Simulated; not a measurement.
The system is GdS.

```
CELL_PARAMETERS angstrom
0.00000 2.79560 2.79560
2.79560 0.00000 2.79560
2.79560 2.79560 0.00000
ATOMIC_POSITIONS crystal
Gd 0.00000 0.00000 0.00000
S 0.50000 0.50000 0.50000
```

The cell comes from a database or a generator and needn't be the stable form of this composition.

| Property | Result |
| --- | --- |
| Program | unnamed code |
| Task | single point |
| Functional | PBE |
| Potentials or basis | built-in PAW |
| Cutoff | 420 eV (not typed: the program's choice for these potentials) |
| k mesh | 8 × 8 × 8 |
| Occupations | fermi-dirac, width 0.05 eV |
| Spin | collinear spin, ferromagnetic start |
| Starting moments | [7.0, 0.0] μB |

On this cell: pressure 0.9 GPa; largest force zero by symmetry; net moment 6.75 μB per cell; site moments Gd +6.75; S -0.04 μB; band gap on the k mesh none (metal or under the smearing width).

The same run follows on a disturbed copy (atoms moved at random, drawn with an rms of 0.05 Å):

```
CELL_PARAMETERS angstrom
0.00000 2.79560 2.79560
2.79560 0.00000 2.79560
2.79560 2.79560 0.00000
ATOMIC_POSITIONS crystal
Gd 0.99187 0.98908 0.01195
S 0.49044 0.49300 0.50811
```

Task: What does the disturbed cell give?

Result: The energy (extrapolated to zero smearing) moves by +0.5 meV/atom; pressure 0.9 GPa; largest force 0.116 eV/Å; net moment 6.75 μB per cell; site moments Gd +6.75; S -0.04 μB; band gap on the k mesh none (metal or under the smearing width).

Forces on the atoms (eV/Å):
```
Gd   0.002 -0.105  0.049
S   -0.002  0.105 -0.049
```

Caveats: spin-orbit coupling is left out, which moves the levels of the heavy elements; a cell with one magnetic atom can't hold antiferromagnetic order, which such compounds often take; without U or exact exchange the f levels are misplaced, which can shift volumes.

Of two timed runs behind this (PBE single point; inputs of 2 atoms), the shorter needed 1.7 s of wall time and the longer 18 s, on 2 threads of Intel Xeon 6975P-C (Granite Rapids). Launch command: `dft run input.yaml --threads 2 --pin off --max-ram 5120MiB --backend cpu --events-out ev --progress --plain --runs-dir out`. The hosts were shared, and the program was a development build.
